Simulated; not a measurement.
## AlGaN2: clamped-ion strain scan

The calculation used DFT PBE, scalar-relativistic, plane waves, PAW. Settings: plane waves to 420 eV, k-mesh 12×12×6 (Γ-centred), Gaussian smearing 0.05 eV. No spin polarisation. Energies are free energies at this smearing, counted from the undisturbed cell; pressure is positive in compression.

The starting cell (relaxed at this level; it needn't be the usual structure):

```
CELL_PARAMETERS angstrom
3.17222 0.00000 0.00000
-1.58611 2.74722 0.00000
0.00000 0.00000 5.14278
ATOMIC_POSITIONS crystal
Al 0.00000 0.00000 0.99930
Ga 0.66667 0.33333 0.49727
N 0.66667 0.33333 0.11166
N 0.00000 0.00000 0.62817
```

The cell is strained by ε times the Voigt pattern (0, 0, 0, 0, 1, 0) (xx, yy, zz, yz, xz, xy; engineering shear) with fractional coordinates fixed.

| ε | ΔE (meV/atom) | stress summed along the pattern (GPa, tension positive) | pressure (GPa) | gap on the mesh (eV) |
| --- | --- | --- | --- | --- |
| -0.0400 | 6.2 | -4.42 | 0.1 | 2.60 |
| -0.0200 | 1.5 | -2.21 | 0.0 | 2.65 |
| 0.0000 | 0.0 | 0.00 | 0.0 | 2.69 |
| 0.0050 | 0.1 | 0.55 | 0.0 | 2.68 |
| 0.0100 | 0.4 | 1.10 | 0.0 | 2.67 |
| 0.0150 | 0.9 | 1.66 | 0.0 | 2.66 |
| 0.0250 | 2.4 | 2.76 | 0.0 | 2.64 |
| 0.0300 | 3.5 | 3.31 | 0.1 | 2.63 |
| 0.0350 | 4.7 | 3.86 | 0.1 | 2.62 |

By symmetry 0.0400 repeats -0.0400, -0.0300 repeats 0.0300, 0.0200 repeats -0.0200, -0.0100 repeats 0.0100 in energy, with the opposite slope along the path.

Cost: 9 runs of about 2.1 core-minutes in all, on Intel Xeon 6975P-C (Granite Rapids) (shared hosts).